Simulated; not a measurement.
KMgCl3: ³⁵Cl NMR of the central transition

Cell: a computed structure from the Materials Project (it need not be an observed phase), atoms as given.

Space group Pnma (No. 62); a = 6.9985, b = 9.9160, c = 6.9559 Å.

```
site  Wyckoff  site symmetry       x       y       z
   K       4c            .m.  0.9663  0.7500  0.0068
  Mg       4b             -1  0.0000  0.5000  0.5000
 Cl9       8d              1  0.7131  0.9740  0.2874
Cl13       4c            .m.  0.4937  0.2500  0.0514
```

One atom of each set is listed.

Computed with an electronic-structure code: DFT, r2SCAN, plane waves and PAW, scalar-relativistic, 500 eV cutoff, Γ-centred 4×3×4 k-points, Fermi–Dirac smearing 0.02 eV.

³⁵Cl has I = 3/2 and Q = -81.12 mb (Pyykkö 2018); at 14.1 T its Larmor frequency is ν₀ = 58.9 MHz. Only the quadrupole interaction is simulated: positions count from each site's isotropic chemical shift, and shift anisotropy, dipolar and J coupling are left out.

Question: Give C_Q, η, the quadrupolar product P_Q = |C_Q|(1 + η²/3)^½, the second-order isotropic shift and the breadth of the pattern (static powder) for each Cl site.

Answer: 

| site | first shell | C_Q (MHz) | η | P_Q (MHz) | δ_QIS (ppm) | breadth (kHz) |
| --- | --- | --- | --- | --- | --- | --- |
| Cl9 | 2 Mg at 2.51 Å, angle 159°; also 1 K at 3.16 Å | -15.7 | 0.03 | 15.7 | -1768 | 556 |
| Cl13 | 2 Mg at 2.51 Å, angle 163°; also 2 K at 3.18–3.24 Å | -15.9 | 0.05 | 15.9 | -1814 | 582 |

δ_QIS = −(ν_Q²/30ν₀²)[I(I+1) − 3/4](1 + η²/3) × 10⁶ ppm with ν_Q = 3|C_Q|/[2I(2I−1)]; it falls as 1/B₀² in ppm, and the breadth as 1/B₀ in kHz.

At Cl9 and Cl13 V_zz points along the line of its two bonds (within 1°) in each case.

Cost: the run behind this (20 atoms in its input) took 3.1 min of wall time on one thread of Arm Neoverse V1. Command: `dft run input.yaml --threads 1 --pin off --max-ram 2560MiB --backend cpu --events-out ev --progress --plain --runs-dir out`. The host was shared, and the program was a development build.
